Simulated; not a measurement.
**YAu: LDA, GGA and meta-GGA on one cell**

How much do pressure and electronic structure of YAu hang on the functional? The cell is held and solved under LDA, PBEsol, r²SCAN. Some runs scale the volume too.

Computed with an electronic-structure code (DFT, scalar-relativistic, functionals as named in each step, unless a step's input says otherwise).

## Step 1: The system as given

It takes space group Pm-3m (No. 221, cubic). The conventional cell has a = 3.559 Å, b = 3.559 Å, c = 3.559 Å, α = 90.00°, β = 90.00°, γ = 90.00°. Y (site symmetry m-3m) is surrounded by 8 Au at 3.08 Å. Around Au (site symmetry m-3m) lie 8 Y at 3.08 Å.

Structure file:

```
Y Au
1.0
     3.55900    0.00000    0.00000
     0.00000    3.55900    0.00000
     0.00000    0.00000    3.55900
Y Au
1 1
Direct
  0.50000 0.50000 0.50000
  0.00000 0.00000 0.00000
```

Atoms are numbered in the order of the input: Y1, Au2.

## Step 2: LDA, LAPW

Contents of input.yaml:

```yaml
crystal:
  lattice:
    - [3.559, 0.0, 0.0]
    - [0.0, 3.559, 0.0]
    - [0.0, 0.0, 3.559]
  atoms:
    - { symbol: "Y", position: [0.5, 0.5, 0.5] }
    - { symbol: Au, position: [0.0, 0.0, 0.0] }
kpoints:
  mp_grid: { grid: [10, 10, 10] }
  band_path:
    path:
      - [0.0, 0.0, 0.0]
      - [0.0, 0.5, 0.0]
      - [0.5, 0.5, 0.0]
      - [0.0, 0.0, 0.0]
      - [0.5, 0.5, 0.5]
      - [0.0, 0.5, 0.0]
      - [0.5, 0.5, 0.5]
      - [0.5, 0.5, 0.0]
    npoints: 5
scf:
  occupations: { method: fermi_dirac, width: 0.05 }
hamiltonian:
  xc: lda
  pseudopotentials: { kind: all_electron, lapw: { basis_error: 0.001 } }
output:
  forces: true
  stress: true
  eigenvalues: true
```

Started as:

```console
> dft run input.yaml --threads 1 --pin off --max-ram 2048MiB --backend cpu --events-out ev --progress --plain --runs-dir out
```

Log, shortened:

```text
LAPW: plane waves up to 7.108 Å⁻¹, error target 1.0e-3 eV per atom; small_component_spin mean_spin; Y in spheres of 1.474 Å, 27 of its electrons in bands, Dirac shells []; Au in spheres of 1.608 Å, 33 of its electrons in bands, Dirac shells []
[...]
Pseudopotentials: kind: all_electron
Pseudopotential: Y, LAPW, valence charge 27, Koelling and Harmon's equation, gaussian nucleus
Pseudopotential: Au, LAPW, valence charge 33, Koelling and Harmon's equation, gaussian nucleus
Functional definition: SPW92
[...]
Crystal: 2 atoms, lattice volume = 45.080 Å³
Basis set: ecut = 192.49383578935178 eV, 257 PW (Γ), exchange–correlation at level 2
Bands: 36, of which v1, the nominal top of the filled ones, is band 30 counted from 1 (29 counted from 0)
Symmetry: 48 space group operations
Space group: Pm-3m (ITA 221), of the structure as read, at distance tolerance 3.6e-5 Å
k-points: 56 of 1000
[...]
SCF iter   1: F=—  HF=-608959.707968 eV  |F-HF|=—  |Δ(HF+E_count)|=         —  Δρ=2.00e-2  dr2=1.62e-1  ethr=2.70e-4  ⟨swp⟩=2.7  Hψ=12646  notcnv=0
[...]
the basis was enlarged: its passes take 53.3 KiB over the memory plan, 1 of 1 planned eigensolver slots
[...]
SCF iter  11: F=-608958.811623 eV  HF=-608958.811623 eV  |F-HF|=1.94e-8  |Δ(HF+E_count)|=   1.78e-7  Δρ=7.89e-6  dr2=4.61e-8  ethr=1.04e-9  ⟨swp⟩=2.0  Hψ=6069  notcnv=0
[...]
NSCF: frozen V_eff on 36 k-points
SCF converged after 11 iterations
Free energy (F): -608958.811623 eV
[...]
E sigma→0 (E₀):  -608958.808139 eV
Entropy (-TS):   -0.006968 eV (-3.484 meV/atom)
Fermi energy:    17.625426 eV
[...]
--- Forces (eV/Å), atoms counted from 1 ---
  atom   1  Y      0.00000000    -0.00000000     0.00000000
  atom   2  Au    -0.00000000     0.00000000     0.00000000
[...]
--- Stress (GPa, compression-positive) ---
       -3.441169       0.000000       0.000000
        0.000000      -3.441169       0.000000
        0.000000       0.000000      -3.441169
  P = ⅓ Tr σ = -3.4412 GPa (-34.412 kbar)
--- Band table (eV; the first three rows and the last of 56) ---
[...]
```

Run time: 26 s. Hardware: 1 thread of Arm Neoverse V1, shared host; peak memory 0.37 GiB.

Read from it: pressure -3.44 GPa; no gap.

## Step 3: LDA, PAW

input.yaml, as its differences from that of step 2:

```diff
@@ -25,3 +25,3 @@
   xc: lda
-  pseudopotentials: { kind: all_electron, lapw: { basis_error: 0.001 } }
+  pseudopotentials: { kind: paw }
 output:
@@ -30 +30,6 @@
   eigenvalues: true
+  efg: { contact_densities: true }
+  write_density: true
+  write_potential: true
+  elf: true
+  volumetric_format: npy
```

Started as:

```console
> dft run input.yaml --threads 1 --pin off --max-ram 2048MiB --backend cpu --events-out ev --progress --plain --runs-dir out
```

Log, shortened:

```text
Y, Au: output.efg is read without spin–orbit coupling, which moves field gradients at and beside such atoms by some per cent and up to a factor of two; PAW files take it under magnetization.noncollinear and magnetization.spin_orbit
[...]
Pseudopotentials: kind: paw
Pseudopotential: Y, paw, valence charge 11, recommended cutoff 420 eV (normal)
Pseudopotential: Au, paw, valence charge 19, recommended cutoff 420 eV (normal)
[... 1 set-up line as earlier in the session ...]
[...]
Crystal: 2 atoms, lattice volume = 45.080 Å³
Basis set: ecut = 420 eV, 895 PW (Γ)
Bands: 19, of which v1, the nominal top of the filled ones, is band 15 counted from 1 (14 counted from 0)
[... 2 set-up lines as earlier in the session ...]
k-points: 56 of 1000
[...]
  atom   1  Y      0.00000000     0.00000000     0.00000000
  atom   2  Au    -0.00000000     0.00000000     0.00000000
[...]
--- Stress (GPa, compression-positive) ---
       -3.443132       0.000000       0.000000
        0.000000      -3.443132       0.000000
        0.000000       0.000000      -3.443132
  P = ⅓ Tr σ = -3.4431 GPa (-34.431 kbar)
--- PAW observables at the nuclei: V_zz in 10²¹ V/m², potentials from the cell's mean, atoms counted from 1 ---
  atom   1  Y  V_zz =    -0.000000   η = 0.0000   by run symmetry: forbidden
            electrostatic potential = -5721.506728 V   contact ρ = 441939.385962 e/Å³
  atom   2  Au V_zz =    +0.000000   η = 0.0000   by run symmetry: forbidden
            electrostatic potential = -16455.343449 V   contact ρ = 13029139.147136 e/Å³
--- Band table (eV; the first three rows and the last of 56) ---
  k-point 0: bands = ["-91.4175", "-42.6978", "-42.6978", "-42.6978", "-28.0174", "-7.9108", "-7.9108", "-7.9108", "7.2484", "9.1785", "9.1785", "10.4162", "10.4162", "10.4162", "15.7384", "15.7384", "19.3215", "19.3215", "19.3215"]
[...]
```

It took 5.8 s on 1 thread of Arm Neoverse V1, shared host; peak memory 0.4 GiB.

Read from it: pressure -3.44 GPa; no gap.

## Step 4: PBEsol, LAPW

input.yaml, as its differences from that of step 3:

```diff
@@ -24,4 +24,4 @@
 hamiltonian:
-  xc: lda
-  pseudopotentials: { kind: paw }
+  xc: pbesol
+  pseudopotentials: { kind: all_electron, lapw: { basis_error: 0.001 } }
 output:
@@ -30,6 +30 @@
   eigenvalues: true
-  efg: { contact_densities: true }
-  write_density: true
-  write_potential: true
-  elf: true
-  volumetric_format: npy
```

Started as:

```console
> dft run input.yaml --threads 1 --pin off --max-ram 2048MiB --backend cpu --events-out ev --progress --plain --runs-dir out
```

Log, shortened:

```text
LAPW: plane waves up to 7.124 Å⁻¹, error target 1.0e-3 eV per atom; small_component_spin mean_spin; Y in spheres of 1.477 Å, 27 of its electrons in bands, Dirac shells []; Au in spheres of 1.605 Å, 33 of its electrons in bands, Dirac shells []
[...]
[... 3 set-up lines as earlier in the session ...]
Functional definition: PBEsol
[...]
Crystal: 2 atoms, lattice volume = 45.080 Å³
Basis set: ecut = 193.3496486696035 eV, 257 PW (Γ), exchange–correlation at level 2
Bands: 36, of which v1, the nominal top of the filled ones, is band 30 counted from 1 (29 counted from 0)
[... 2 set-up lines as earlier in the session ...]
k-points: 56 of 1000
[...]
the basis was enlarged: its passes take 167.6 KiB over the memory plan, 1 of 1 planned eigensolver slots
[...]
SCF iter  12: F=-609150.159059 eV  HF=-609150.159059 eV  |F-HF|=5.82e-10  |Δ(HF+E_count)|=   2.42e-8  Δρ=3.11e-6  dr2=6.16e-9  ethr=1.79e-10  ⟨swp⟩=2.0  Hψ=6069  notcnv=0
[...]
NSCF: frozen V_eff on 36 k-points
SCF converged after 12 iterations
Free energy (F): -609150.159059 eV
[...]
E sigma→0 (E₀):  -609150.155568 eV
Entropy (-TS):   -0.006982 eV (-3.491 meV/atom)
Fermi energy:    17.794229 eV
[...]
--- Forces (eV/Å), atoms counted from 1 ---
  atom   1  Y     -0.00000000    -0.00000000     0.00000000
  atom   2  Au    -0.00000000     0.00000000    -0.00000000
[...]
--- Stress (GPa, compression-positive) ---
       -0.544803       0.000000       0.000000
        0.000000      -0.544803       0.000000
        0.000000       0.000000      -0.544803
  P = ⅓ Tr σ = -0.5448 GPa (-5.448 kbar)
--- Band table (eV; the first three rows and the last of 56) ---
[...]
```

Wall time 30 s (1 thread of Arm Neoverse V1, shared host); peak memory 0.37 GiB.

In short: pressure -0.54 GPa; no gap.

## Step 5: PBEsol, PAW

input.yaml, as its differences from that of step 4:

```diff
@@ -25,3 +25,3 @@
   xc: pbesol
-  pseudopotentials: { kind: all_electron, lapw: { basis_error: 0.001 } }
+  pseudopotentials: { kind: paw }
 output:
@@ -30 +30,2 @@
   eigenvalues: true
+  efg: { contact_densities: true }
```

Started as:

```console
> dft run input.yaml --threads 1 --pin off --max-ram 2048MiB --backend cpu --events-out ev --progress --plain --runs-dir out
```

Log, shortened:

```text
Y, Au: output.efg is read without spin–orbit coupling, which moves field gradients at and beside such atoms by some per cent and up to a factor of two; PAW files take it under magnetization.noncollinear and magnetization.spin_orbit
[...]
[... 4 set-up lines as earlier in the session ...]
[...]
Crystal: 2 atoms, lattice volume = 45.080 Å³
Basis set: ecut = 420 eV, 895 PW (Γ), exchange–correlation on 48×48×48 points (8 copies of the dense FFT grid, shifted against one another)
Bands: 19, of which v1, the nominal top of the filled ones, is band 15 counted from 1 (14 counted from 0)
[... 2 set-up lines as earlier in the session ...]
k-points: 56 of 1000
[...]
  atom   1  Y      0.00000000     0.00000000     0.00000000
  atom   2  Au    -0.00000000     0.00000000    -0.00000000
[...]
--- Stress (GPa, compression-positive) ---
       -0.536928      -0.000000      -0.000000
        0.000000      -0.536928       0.000000
        0.000000       0.000000      -0.536928
  P = ⅓ Tr σ = -0.5369 GPa (-5.369 kbar)
--- PAW observables at the nuclei: V_zz in 10²¹ V/m², potentials from the cell's mean, atoms counted from 1 ---
  atom   1  Y  V_zz =    +0.000000   η = 0.0000   by run symmetry: forbidden
            electrostatic potential = -5721.236109 V   contact ρ = 443161.923721 e/Å³
  atom   2  Au V_zz =    -0.000000   η = 0.0000   by run symmetry: forbidden
            electrostatic potential = -16455.152305 V   contact ρ = 13062536.914033 e/Å³
--- Band table (eV; the first three rows and the last of 56) ---
  k-point 0: bands = ["-91.1495", "-42.5046", "-42.5046", "-42.5046", "-27.8666", "-7.7442", "-7.7442", "-7.7442", "7.4236", "9.3429", "9.3429", "10.5916", "10.5916", "10.5916", "15.9274", "15.9274", "19.5267", "19.5267", "19.5267"]
[...]
```

It took 6 s on 1 thread of Arm Neoverse V1, shared host; peak memory 0.4 GiB.

Read from it: pressure -0.54 GPa; no gap.

## Step 6: PBEsol, LAPW, volume × 1.04

Contents of input.yaml:

```yaml
crystal:
  lattice:
    - [3.6058343182, 0.0, 0.0]
    - [0.0, 3.6058343182, 0.0]
    - [0.0, 0.0, 3.6058343182]
  atoms:
    - { symbol: "Y", position: [0.5, 0.5, 0.5] }
    - { symbol: Au, position: [0.0, 0.0, 0.0] }
kpoints:
  mp_grid: { grid: [10, 10, 10] }
scf:
  occupations: { method: fermi_dirac, width: 0.05 }
hamiltonian:
  xc: pbesol
  pseudopotentials: { kind: all_electron, lapw: { basis_error: 0.001 } }
output:
  forces: true
  stress: true
  eigenvalues: true
```

Started as:

```console
> dft run input.yaml --threads 1 --pin off --max-ram 2048MiB --backend cpu --events-out ev --progress --plain --runs-dir out
```

Log, shortened:

```text
LAPW: plane waves up to 7.022 Å⁻¹, error target 1.0e-3 eV per atom; small_component_spin mean_spin; Y in spheres of 1.498 Å, 27 of its electrons in bands, Dirac shells []; Au in spheres of 1.625 Å, 33 of its electrons in bands, Dirac shells []
[...]
[... 4 set-up lines as earlier in the session ...]
[...]
Crystal: 2 atoms, lattice volume = 46.883 Å³
Basis set: ecut = 187.85993123822323 eV, 257 PW (Γ), exchange–correlation at level 2
Bands: 36, of which v1, the nominal top of the filled ones, is band 30 counted from 1 (29 counted from 0)
[... 2 set-up lines as earlier in the session ...]
k-points: 56 of 1000
[...]
SCF iter   1: F=—  HF=-609151.026337 eV  |F-HF|=—  |Δ(HF+E_count)|=         —  Δρ=2.02e-2  dr2=1.78e-1  ethr=2.97e-4  ⟨swp⟩=2.7  Hψ=12585  notcnv=0
[...]
the basis was enlarged: its passes take 167.6 KiB over the memory plan, 1 of 1 planned eigensolver slots
[...]
SCF iter  10: F=-609150.133190 eV  HF=-609150.133190 eV  |F-HF|=5.45e-8  |Δ(HF+E_count)|=   3.82e-8  Δρ=4.74e-6  dr2=2.50e-8  ethr=1.95e-10  ⟨swp⟩=2.0  Hψ=6070  notcnv=0
[...]
SCF converged after 10 iterations
Free energy (F): -609150.133190 eV
[...]
E sigma→0 (E₀):  -609150.129880 eV
Entropy (-TS):   -0.006619 eV (-3.309 meV/atom)
Fermi energy:    16.983179 eV
[...]
--- Forces (eV/Å), atoms counted from 1 ---
  atom   1  Y     -0.00000000     0.00000000    -0.00000000
  atom   2  Au     0.00000000     0.00000000    -0.00000000
[...]
--- Stress (GPa, compression-positive) ---
       -3.926508      -0.000000       0.000000
       -0.000000      -3.926508       0.000000
        0.000000       0.000000      -3.926508
  P = ⅓ Tr σ = -3.9265 GPa (-39.265 kbar)
--- Band table (eV; the first three rows and the last of 56) ---
[...]
```

It took 23 s on 1 thread of Arm Neoverse V1, shared host; peak memory 0.37 GiB.

Result: pressure -3.93 GPa; no gap.

(Continued in part 2 of 2.)
